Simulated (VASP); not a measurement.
Crystal: Cu2O (Cuprite).

```
Cu O
1.0
     4.26000    0.00000    0.00000
     0.00000    4.26000    0.00000
     0.00000    0.00000    4.26000
Cu O
4 2
Direct
  0.75000 0.25000 0.75000
  0.75000 0.75000 0.25000
  0.25000 0.75000 0.75000
  0.25000 0.25000 0.25000
  0.50000 0.50000 0.50000
  0.00000 0.00000 0.00000
```

| Quantity | Value |
| --- | --- |
| Program | VASP 6.6.1 |
| Task | relaxation of cell and atoms |
| Functional | PW91 |
| Potentials or basis | VASP PAW PBE potentials, release 64 (Cu, O) |
| Cutoff | 600 eV |
| k mesh | 6 × 6 × 6 |
| Occupations | fermi-dirac, width 0.05 eV |
| Spin | no spin polarisation |

At the start: pressure 3.7 GPa; volume 12.88 Å³/atom.

Task: How do energy, volume and symmetry change on relaxing?

Result: Over 3 steps the energy falls by 4.6 meV/atom and the volume is 13.29 Å³/atom (+3.1 %); space group Pn-3m (No. 224, to 0.05 Å).

The path:
```csv
step,energy change (eV),largest force (eV/Å),pressure (GPa),volume (Å³)
1,0.0000,0.0000,3.75,77.31
2,-0.0234,0.0000,-1.33,80.73
3,-0.0276,0.0000,0.02,79.74
```

Final structure:
```
Cu O
1.0
     4.30419    0.00000    0.00000
     0.00000    4.30419    0.00000
     0.00000    0.00000    4.30419
Cu O
4 2
Direct
  0.75000 0.25000 0.75000
  0.75000 0.75000 0.25000
  0.25000 0.75000 0.75000
  0.25000 0.25000 0.25000
  0.50000 0.50000 0.50000
  0.00000 0.00000 0.00000
```

Caveat: the PAW data sets were made with another functional, which shifts forces and pressure a little.

Timing: the PW91 cell relaxation behind this (6 atoms in its input) needed 92 s of wall time on one MPI rank of Intel Xeon 6975P-C (Granite Rapids). Launch command: `mpirun -np 1 vasp_std > vasp.out`. The host was shared with other jobs.
